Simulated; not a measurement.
Crystal: MnH2O2 (Pyrochroite).

```
Mn O H
1.0
     3.25000    0.00000    0.00000
    -1.62500    2.81458    0.00000
     0.00000    0.00000    4.48000
Mn O H
1 2 2
Direct
  0.00000 0.00000 0.00000
  0.66667 0.33333 0.77400
  0.33333 0.66667 0.22600
  0.66667 0.33333 0.55400
  0.33333 0.66667 0.44600
```

Base run:

```yaml
Program: an electronic-structure code
Functional: LDA
Potentials_or_basis: all-electron LAPW, scalar-relativistic
Cutoff: 717 eV
Density_cutoff: 2868 eV
Basis_error_allowed: 0.002 eV/atom
k_mesh: 9 × 9 × 6
Occupations: fermi-dirac, width 0.05 eV
Spin: collinear spin, ferromagnetic start
Starting_moments: "[4.0, 0.0, 0.0, 0.0, 0.0] μB"
```

Its results: pressure 1.7 GPa; net moment 5.00 μB per cell; site moments Mn +3.67; O +0.10; H +0.00 μB; largest force 0.602 eV/Å.

**Question.** After a change of settings the same cell gave: pressure 7.0 GPa; net moment 5.00 μB per cell; site moments Mn +3.77; O +0.09; H +0.00 μB; largest force 1.754 eV/Å. Which change was it?
A. functional from LDA to r2SCAN
B. functional from LDA to PBEsol; basis error allowed from 0.002 eV/atom to 0.001 eV/atom
C. functional from LDA to PBEsol

**Answer.** A.

Caveats: a cell with one magnetic atom can't hold antiferromagnetic order, which such compounds often take; forces of over 1 eV/Å show positions far from the minimum, so gaps and moduli don't describe the material at rest (some runs).

Not every run made on this cell is shown here.

Wall-clock times with 5 atoms in the input: LDA band structure, 18 s; PBEsol band structure, 20 s; r2SCAN band structure, 27 s; PBEsol single point, 84 s. They ran on 4 threads of Intel Xeon 6975P-C (Granite Rapids) or Intel Xeon at 2.5 GHz (Skylake/Cascade Lake). This isn't a like-for-like benchmark. The hosts were shared, so the times are rough. The program was a development build.
